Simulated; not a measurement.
K2ZrF6 — Zr-91 NMR of the central transition

Cell: a Materials Project structure (computed, not necessarily an observed phase).

Space group Cmcm (No. 63); a = 6.5602, b = 11.4105, c = 6.8827 Å.

| site | Wyckoff | site symmetry | x | y | z |
| --- | --- | --- | --- | --- | --- |
| K | 8f | m.. | 0.5000 | 0.8447 | 0.4999 |
| Zr | 4c | m2m | 0.5000 | 0.4483 | 0.2500 |
| F7 | 8f | m.. | 0.5000 | 0.6007 | 0.0476 |
| F11 | 8g | ..m | 0.6911 | 0.6996 | 0.7500 |
| F13 | 8g | ..m | 0.7064 | 0.9909 | 0.7500 |

One atom of each set is listed; the run and its k-mesh use a cell of 18 atoms with edges of 6.58, 6.58, 6.88 Å.

All values are calculated (DFT, r2SCAN, plane waves and PAW, scalar-relativistic, 500 eV cutoff, Γ-centred 4×4×4 k-points, Fermi–Dirac smearing 0.02 eV), not measured.

Zr-91 has I = 5/2 and Q = -176.0 mb (Pyykkö 2018); at 16.4 T its Larmor frequency is ν₀ = 65.2 MHz. Only the quadrupole interaction is simulated: positions count from each site's isotropic chemical shift, and shift anisotropy, dipolar and J coupling are left out.

Task: What does the Zr-91 spectrum (static powder) show for each site?

Result: 

```tsv
site	first shell	C_Q (MHz)	η	P_Q (MHz)	δ_QIS (ppm)	breadth (kHz)
Zr	8 F at 2.05–2.23 Å	34.8	0.85	38.7	-2119	1030
```

δ_QIS = −(ν_Q²/30ν₀²)[I(I+1) − 3/4](1 + η²/3) × 10⁶ ppm with ν_Q = 3|C_Q|/[2I(2I−1)]; it falls as 1/B₀² in ppm, and the breadth as 1/B₀ in kHz.

Without spin–orbit coupling (the program notes it for Zr) the gradients can shift by some per cent, and by up to a factor of two, as the program warns.

The run took 93 s of wall time (93 s of CPU time) and 1.2 GiB at its peak, on 1 thread of Arm Neoverse V1 (aarch64; 8 cores open to the job, memory cap 2.5 GiB, no GPU), a shared host with a load of 0.5 a core.
